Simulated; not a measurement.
**Tuning gaps by epitaxial strain**

Plane-wave DFT, PBE, scalar-relativistic PAW potentials, cutoff 420 eV, no spin-orbit coupling; no spin polarisation. Equal strain along a and b of the conventional cell, c and the atoms relaxed; gaps sought over the whole zone. A star marks a structure that wasn't matched here to a measured phase, so it may never have been made and needn't be stable; unstarred phases aren't always the most stable ones.

| crystal | strain: gap (eV) |
| --- | --- |
| AlP (F-43m) | -3.0 %: 1.367; -2.0 %: 1.458; -1.0 %: 1.547; +0.0 %: 1.632; +1.0 %: 1.526; +2.0 %: 1.426; +3.0 %: 1.331 |
| AlN (P6_3mc) | -4.5 %: 4.438; -3.0 %: 4.410; -1.5 %: 4.333; +0.0 %: 4.034; +1.5 %: 3.735; +3.0 %: 3.445; +4.5 %: 3.168 |
| GaN (P6_3mc) | -6.0 %: 1.710; -4.0 %: 1.793; -2.0 %: 1.787; +0.0 %: 1.710; +2.0 %: 1.471; +4.0 %: 1.203; +6.0 %: 0.948 |
| BP (P6_3mc)* | -3.0 %: 0.615; -2.0 %: 0.782; -1.0 %: 0.935; +0.0 %: 1.076; +1.0 %: 1.163; +2.0 %: 1.127; +3.0 %: 1.089 |
| SiC (F-43m) | -3.0 %: 1.067; -2.0 %: 1.172; -1.0 %: 1.273; +0.0 %: 1.373; +1.0 %: 1.214; +2.0 %: 1.063; +3.0 %: 0.920 |

Task: What are the slopes on either side of zero strain, and why can they differ?

Result: AlP (F-43m) +85 and -106; AlN (P6_3mc) -199 and -199; GaN (P6_3mc) -39 and -120; BP (P6_3mc)* +141 and +87; SiC (F-43m) +100 and -159 meV per % (over the first step on the compressive side, then on the tensile side; a positive slope means the gap grows as the plane is stretched). The slope drops from the first side to the second in AlP (F-43m), GaN (P6_3mc), BP (P6_3mc)*, SiC (F-43m). The gap is the smallest distance between any valence top and conduction valley, so its slope drops where another pair takes over. In AlP (F-43m), SiC (F-43m) the shear part of the strain lowers the cubic symmetry and splits a degenerate band edge or a set of equal valleys, and whichever member moves into the gap sets it on each side of zero. In GaN (P6_3mc), BP (P6_3mc)* the strain keeps the symmetry, so nothing splits at zero; most likely two bands or valleys cross within a step of it. Relaxations kept the strained cell's symmetry, so distortions at large strain weren't sought, and coherent films seldom hold more than 2 to 3 %. Splitting by shear is how strain cuts scattering and transport mass in Si and Ge channels; masses under strain weren't computed. The slope of one pair of band edges is as a rule more reliable than the Kohn–Sham gap, while the strain at which pairs cross shifts with the functional.

Cost: about 16 core-minutes for the runs cited, on Intel Xeon Platinum 8559C (Emerald Rapids), Arm Neoverse V1, Arm Neoverse V2 and other processors (shared hosts).